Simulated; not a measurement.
One run on TaCo₃ (Pm-3m): spin–orbit coupling, moments along [001]

The calculation used DFT, PBE, PAW with the program's default frozen-core files, fully relativistic files with spin-orbit coupling.

Command: `dft run input.yaml --threads 2 --pin off --max-ram 6144MiB --backend cpu --events-out ev --progress --plain --runs-dir out`

```yaml
crystal:
  lattice:
    - [3.67, 0.0, 0.0]
    - [0.0, 3.67, 0.0]
    - [0.0, 0.0, 3.67]
  atoms:
    - { symbol: Ta, position: [0.0, 0.0, 0.0], spin: 0.2, spin_axis: [0.0, 0.0, -1.0] }
    - { symbol: Co, position: [0.0, 0.5, 0.5], spin: 0.6, spin_axis: [0.0, 0.0, 1.0] }
    - { symbol: Co, position: [0.5, 0.0, 0.5], spin: 0.6, spin_axis: [0.0, 0.0, 1.0] }
    - { symbol: Co, position: [0.5, 0.5, 0.0], spin: 0.6, spin_axis: [0.0, 0.0, 1.0] }
magnetization:
  noncollinear: true
  spin_orbit: true
kpoints:
  mp_grid: { grid: [8, 8, 8] }
scf:
  occupations: { method: fermi_dirac, width: 0.05 }
  convergence: { dr2_threshold: 1.0e-09 }
  max_iter: 120
  lower_state_search: "off"
hamiltonian:
  xc: pbe
  pseudopotentials: { kind: paw_fr }
output:
  eigenvalues: false
  hubbard: { sites: [{ species: Ta, l: d }, { species: Co, l: d }] }
```

Output:

```
settings of this run that can trade accuracy for cost: output.eigenvalues: false. Do not mix this run's numbers with those of runs without the same settings; the input reference describes each key
Engine: dft
Pseudopotentials: kind: paw_fr
Pseudopotential: Ta, paw_fr, valence charge 13, recommended cutoff 420 eV (normal), Ta.paw#standard-fr
Pseudopotential: Co, paw_fr, valence charge 17, recommended cutoff 420 eV (normal), Co.paw#standard-fr
Functional definition: PBE
  parameter kappa = 0.804
  parameter beta = 0.06672455060314922
  exchange = pbe_x(kappa = kappa, mu = beta*pi^2/3)
  correlation = pbe_c(beta = beta)
Crystal: 4 atoms, lattice volume = 49.431 Å³
Basis set: ecut = 420 eV, 949 PW (Γ)
Bands: 78, of which v1, the nominal top of the filled ones, is band 64 counted from 1 (63 counted from 0)
Symmetry: 8 space group operations + 8 with time reversal
Magnetic group: BNS 123.345 (UNI 1005), of the structure as read, at distance tolerance 3.7e-5 Å
k-points: 75 of 512 (time reversal used)
Projection manifold: j_resolved (fully-relativistic pseudo-atomic orbitals)
Non-local potential: Ta, projectors of the file, l = 0: 3, l = 1: 4, l = 2: 4, l = 3: 2
Non-local potential: Co, projectors of the file, l = 0: 3, l = 1: 4, l = 2: 6, l = 3: 2
PAW form: soft (Blöchl's): semilocal exchange-correlation on the pseudo side does not see the compensation charge
PAW one-centre angular grid: Ta, 590 points (default); XC on 64 Gauss nodes
PAW one-centre angular grid: Co, 590 points (default); XC on 64 Gauss nodes
Initial density: superposition of atomic densities (chi_scale 0.1, normalization cell)
Starting moments: Σ|m| = 2 μB on 4 of 4 sites
Initial wavefunctions: pseudopotential atomic-orbital guess
Functional: x = pbe(κ = 0.804, μ = 0.2195149727645171), c = pbe(β = 0.06672455060314922)
SCF iter   1: F=—  HF=-25336.090504 eV  |F-HF|=—  |Δ(HF+E_count)|=         —  Δρ=9.10e-2  dr2=6.36e0  dr2_m=5.48e-2  ethr=3.10e-3  |M|=1.16e0 ∫|m|=1.51e0 μB  |m|>n=0.0e0 m-floor=0.0e0 τ_xc=0.0e0 mc-row=0.0e0  β_m=0.30  ⟨swp⟩=5.5  Hψ=24587  notcnv=0  defer=92
preconditioner: auto → Kerker (q_TF=auto, 2.848 Å⁻¹)  [metal: Δε(μ)=0.005 eV  Ē_g=8.174 eV  σ=0.050 eV  W_gap=0.02  n_scr=18 (ndim 8)  ℏωp=31.7 eV  f_vac=0.000  D(μ)=5.62/eV (n_scr^D=80)]
spin=Noncollinear: Kerker preconditioning applied to the charge; magnetization (m_x, m_y, m_z) channels mix plain (no charge-response kernel on spin).
[...]
SCF iter  36: F=—  HF=-25334.966829 eV  |F-HF|=—  |Δ(HF+E_count)|=   2.06e-7  Δρ=2.80e-5  dr2=6.08e-9  dr2_m=8.90e-8  ethr=1.24e-11  |M|=1.30e0 ∫|m|=1.93e0 μB  |m|>n=0.0e0 m-floor=0.0e0 τ_xc=4.2e-4 mc-row=0.0e0  β_m=0.50  ⟨swp⟩=3.0  Hψ=12468  notcnv=0  defer=232
SCF iter  37: F=—  HF=-25334.966828 eV  |F-HF|=—  |Δ(HF+E_count)|=   1.73e-7  Δρ=1.45e-5  dr2=1.48e-8  dr2_m=2.38e-8  ethr=9.50e-12  |M|=1.30e0 ∫|m|=1.93e0 μB  |m|>n=0.0e0 m-floor=0.0e0 τ_xc=4.2e-4 mc-row=0.0e0  β_m=1.00  ⟨swp⟩=3.1  Hψ=12874  notcnv=0  defer=232
SCF iter  38: F=—  HF=-25334.966828 eV  |F-HF|=—  |Δ(HF+E_count)|=   6.88e-8  Δρ=4.80e-6  dr2=8.40e-9  dr2_m=1.78e-10  ethr=9.50e-12  |M|=1.29e0 ∫|m|=1.92e0 μB  |m|>n=0.0e0 m-floor=0.0e0 τ_xc=4.2e-4 mc-row=0.0e0  β_m=1.00  ⟨swp⟩=3.2  Hψ=12918  notcnv=0  defer=232
SCF iter  39: F=-25334.966828 eV  HF=-25334.966828 eV  |F-HF|=9.06e-10  |Δ(HF+E_count)|=  6.40e-10  Δρ=1.58e-6  dr2=9.63e-10  dr2_m=5.28e-11  ethr=1.56e-12  |M|=1.29e0 ∫|m|=1.92e0 μB  |m|>n=0.0e0 m-floor=0.0e0 τ_xc=4.2e-4 mc-row=0.0e0  ⟨swp⟩=1.7  Hψ=13272  notcnv=0
The SCF converged. Along the directions that its mixing steps explored, a Ritz value of the dielectric operator 1 − χ₀K read negative at each of the last 4 readings (its real part and the size of its imaginary part sum to between -0.058 and -0.057).
SCF 1 converged in 39 iterations: F = -25334.966828 eV  dr2 = 9.63e-10
[...]
  site 1: m = (-0.0000, +0.0000, +0.5316) μB, |m| = 0.5316 μB  (R = 1.07 Å)
  site 2: m = (-0.0000, +0.0000, +0.5316) μB, |m| = 0.5316 μB  (R = 1.07 Å)
  site 3: m = (-0.0000, +0.0000, +0.5319) μB, |m| = 0.5319 μB  (R = 1.07 Å)
Free energy (F): -25334.966828 eV
Harris-Foulkes:  -25334.966828 eV  (|F-HF|=9.06e-10)
Internal energy: -25334.924160 eV  (E = F + TS)
E sigma→0 (E₀):  -25334.945494 eV
Entropy (-TS):   -0.042668 eV (-10.667 meV/atom)
Fermi energy:    19.082957 eV
--- Per-component energies (eV) ---
  E_band       = -804.468825
  E_kinetic    = 1731.711478
  E_local      = -9523.778751  (includes V_loc(G=0)·N_el)
  E_nonlocal   = 1369.849564
  E_hartree    = 4008.835738
  E_xc         = -696.705189
  E_vxc        = -821.493367  (∫ρ·V_xc dr)
  E_paw        = -12961.282396  (= ΣΔE_a)
  E_vpaw       = -1578.431929  (= ΣTr[D̂ρ^β])
  E_aug_tail   = 0.000361  (compensation charges beyond the density's cutoff)
  E_ewald      = -9263.554966
  E_smearing   = -0.042668  (= −TS)
  E_closure    = 0.000000  (closes the sum)
  Σ components = -25334.966828   (vs F -25334.966828, Δ=0.00e0)
--- Occupation matrices: 4 shells (Löwdin-built; ε = 2.00e-2, provisional) ---
  Ta0 d_5D: site group Oh (m-3m)
  Ta0 d_5D spinor Tr n = 4.0282  λ = 0.340 0.341 0.377 0.378 0.393 0.398 0.422 0.450 0.461 0.467  [2× z2 0.49 (Eg 0.96) G3/2g(1.00) | 4× x2-y2 0.24 (T2g 0.57) G3/2g(0.61) | xz 0.37 (T2g 0.75) G3/2g(1.00) | 3× xy 0.33 (T2g 0.96) G3/2g(0.85)]
  Co1 d_3D: site group D4h (4/mmm)
  Co1 d_3D spinor Tr n = 7.9341  λ = 0.661 0.663 0.689 0.802 0.810 0.826 0.831 0.863 0.878 0.911  [2× xz 0.50 (T2g 0.99) E3/2g(0.53) | z2 0.75 (Eg 0.99) E3/2g(1.00) | 4× xz 0.25 (T2g 0.54) E1/2g(0.51) | 2× yz 0.89 (T2g 0.91) E3/2g(1.00) | x2-y2 0.75 (Eg 0.99) E1/2g(1.00)]
  Co2 d_3D: site group D4h (4/mmm)
  Co2 d_3D spinor Tr n = 7.9341  λ = 0.661 0.663 0.689 0.802 0.810 0.826 0.831 0.863 0.878 0.911  [2× yz 0.50 (T2g 0.99) E3/2g(0.53) | z2 0.75 (Eg 0.99) E3/2g(1.00) | 4× yz 0.25 (T2g 0.54) E1/2g(0.51) | 2× xz 0.89 (T2g 0.91) E3/2g(1.00) | x2-y2 0.75 (Eg 0.99) E1/2g(1.00)]
  Co3 d_3D: site group D4h (4/mmm)
  Co3 d_3D spinor Tr n = 7.9341  λ = 0.656 0.670 0.688 0.799 0.806 0.829 0.836 0.859 0.880 0.911  [3× xz 0.33 (T2g 0.67) E3/2g(0.67) | 2× xz 0.38 (T2g 0.79) E1/2g(0.50) | 2× x2-y2 0.47 (Eg 0.75) E1/2g(0.50) | xy 0.95 (T2g 0.99) E3/2g(1.00) | xy 0.93 (T2g 0.94) E3/2g(1.00) | z2 1.00 (Eg 1.00) E1/2g(1.00)]
  Tr n, λ and their labels are of the run-group-symmetrised matrices; stabiliser: 16 of 96 elements of G0×{1,Θ} (closed), max defect 3.2e-15 at τ = 4.2e-3
settings of this run that can trade accuracy for cost: output.eigenvalues: false. Do not mix this run's numbers with those of runs without the same settings; the input reference describes each key
```

occupations.tsv:

```
# site	symbol	l	channel	k	occupation	cluster	real_ylm_label	real_ylm_weight	cubic_label	cubic_weight	pseudocubic_irrep	site_irrep	w_site_irrep	cell_site_irrep	w_cell_site_irrep
# site_irrep/w_site_irrep = the cluster's dominant irrep under the shell's site group (Mulliken, in the setting of the per-shell frame z, x; double-valued rows on a spinor block under rep=spin_orbital) and its weight, the cluster's purity; - without a site group
# cell_site_irrep/w_cell_site_irrep = the same under the site's group on the run's cell, the crystal's operations that keep its lattice, with its own per-shell comment where it differs; - as there, and where that group is no smaller or either group is refused
# basis = Löwdin-built
# labels = run-group-symmetrised matrices
# epsilon = 0.02 provisional = true under_converged = false
# stabiliser = 16/96 closed max_defect = 3.2289e-15 tolerance = 0.0042426
# site 0 Ta l=2_5D: orbit=0, site group Oh (m-3m), |G|=48, z=[0.000000, 0.000000, 1.000000], x=[1.000000, 0.000000, 0.000000], rep=spin_orbital
0	Ta	2_5D	spinor	0	0.340286	0	z2	0.4864	z2	0.4864	Eg	G3/2g	0.9976	-	-
0	Ta	2_5D	spinor	1	0.341424	0	z2	0.4864	z2	0.4864	Eg	G3/2g	0.9976	-	-
0	Ta	2_5D	spinor	2	0.377098	1	x2-y2	0.2430	x2-y2	0.2430	T2g	G3/2g	0.6124	-	-
0	Ta	2_5D	spinor	3	0.378035	1	x2-y2	0.2430	x2-y2	0.2430	T2g	G3/2g	0.6124	-	-
0	Ta	2_5D	spinor	4	0.392881	1	x2-y2	0.2430	x2-y2	0.2430	T2g	G3/2g	0.6124	-	-
0	Ta	2_5D	spinor	5	0.398236	1	x2-y2	0.2430	x2-y2	0.2430	T2g	G3/2g	0.6124	-	-
0	Ta	2_5D	spinor	6	0.422360	2	xz	0.3726	xz	0.3726	T2g	G3/2g	1.0000	-	-
0	Ta	2_5D	spinor	7	0.449586	3	xy	0.3297	xy	0.3297	T2g	G3/2g	0.8517	-	-
0	Ta	2_5D	spinor	8	0.461289	3	xy	0.3297	xy	0.3297	T2g	G3/2g	0.8517	-	-
0	Ta	2_5D	spinor	9	0.467005	3	xy	0.3297	xy	0.3297	T2g	G3/2g	0.8517	-	-
# Tr n = 4.028202
# site 1 Co l=2_3D: orbit=1, site group D4h (4/mmm), |G|=16, z=[1.000000, 0.000000, 0.000000], x=[0.000000, 0.000000, 1.000000], rep=spin_orbital
1	Co	2_3D	spinor	0	0.661301	0	xz	0.4980	xz	0.4980	T2g	E3/2g	0.5315	-	-
1	Co	2_3D	spinor	1	0.662582	0	xz	0.4980	xz	0.4980	T2g	E3/2g	0.5315	-	-
1	Co	2_3D	spinor	2	0.689262	1	z2	0.7471	z2	0.7471	Eg	E3/2g	0.9988	-	-
1	Co	2_3D	spinor	3	0.801842	2	xz	0.2475	xz	0.2475	T2g	E1/2g	0.5137	-	-
1	Co	2_3D	spinor	4	0.810055	2	xz	0.2475	xz	0.2475	T2g	E1/2g	0.5137	-	-
1	Co	2_3D	spinor	5	0.825830	2	xz	0.2475	xz	0.2475	T2g	E1/2g	0.5137	-	-
1	Co	2_3D	spinor	6	0.830814	2	xz	0.2475	xz	0.2475	T2g	E1/2g	0.5137	-	-
1	Co	2_3D	spinor	7	0.862944	3	yz	0.8939	yz	0.8939	T2g	E3/2g	0.9961	-	-
1	Co	2_3D	spinor	8	0.878105	3	yz	0.8939	yz	0.8939	T2g	E3/2g	0.9961	-	-
1	Co	2_3D	spinor	9	0.911345	4	x2-y2	0.7456	x2-y2	0.7456	Eg	E1/2g	0.9992	-	-
# Tr n = 7.934081
# site 2 Co l=2_3D: orbit=1, site group D4h (4/mmm), |G|=16, z=[0.000000, -1.000000, 0.000000], x=[0.000000, 0.000000, -1.000000], rep=spin_orbital
2	Co	2_3D	spinor	0	0.661301	0	yz	0.4980	yz	0.4980	T2g	E3/2g	0.5315	-	-
2	Co	2_3D	spinor	1	0.662582	0	yz	0.4980	yz	0.4980	T2g	E3/2g	0.5315	-	-
2	Co	2_3D	spinor	2	0.689262	1	z2	0.7471	z2	0.7471	Eg	E3/2g	0.9988	-	-
2	Co	2_3D	spinor	3	0.801842	2	yz	0.2475	yz	0.2475	T2g	E1/2g	0.5137	-	-
2	Co	2_3D	spinor	4	0.810055	2	yz	0.2475	yz	0.2475	T2g	E1/2g	0.5137	-	-
2	Co	2_3D	spinor	5	0.825830	2	yz	0.2475	yz	0.2475	T2g	E1/2g	0.5137	-	-
2	Co	2_3D	spinor	6	0.830814	2	yz	0.2475	yz	0.2475	T2g	E1/2g	0.5137	-	-
2	Co	2_3D	spinor	7	0.862944	3	xz	0.8939	xz	0.8939	T2g	E3/2g	0.9961	-	-
2	Co	2_3D	spinor	8	0.878105	3	xz	0.8939	xz	0.8939	T2g	E3/2g	0.9961	-	-
2	Co	2_3D	spinor	9	0.911345	4	x2-y2	0.7456	x2-y2	0.7456	Eg	E1/2g	0.9992	-	-
# Tr n = 7.934081
# site 3 Co l=2_3D: orbit=1, site group D4h (4/mmm), |G|=16, z=[0.000000, 0.000000, 1.000000], x=[0.000000, 1.000000, 0.000000], rep=spin_orbital
3	Co	2_3D	spinor	0	0.655739	0	xz	0.3324	xz	0.3324	T2g	E3/2g	0.6667	-	-
[...]
```

Site moments (μB): Ta1 (0.00, 0.00, -0.14); Co2 (0.00, 0.00, 0.53); Co3 (0.00, 0.00, 0.53); Co4 (0.00, 0.00, 0.53). Cell moment 1.29 μB.

The runs typed with the search for lower states off end where their start leads. The state reached may lie above the lowest one, so it isn't offered as the ground state. None of this fixes the real material's magnetic order: only patterns that fit the cell were computed, without spin fluctuations and on one mesh and smearing, with a functional that can overstate moments.

It took 120 s on 2 threads of Intel(R) Xeon(R) Platinum 8488C (Sapphire Rapids) (shared host), peak memory 0.9 GiB.
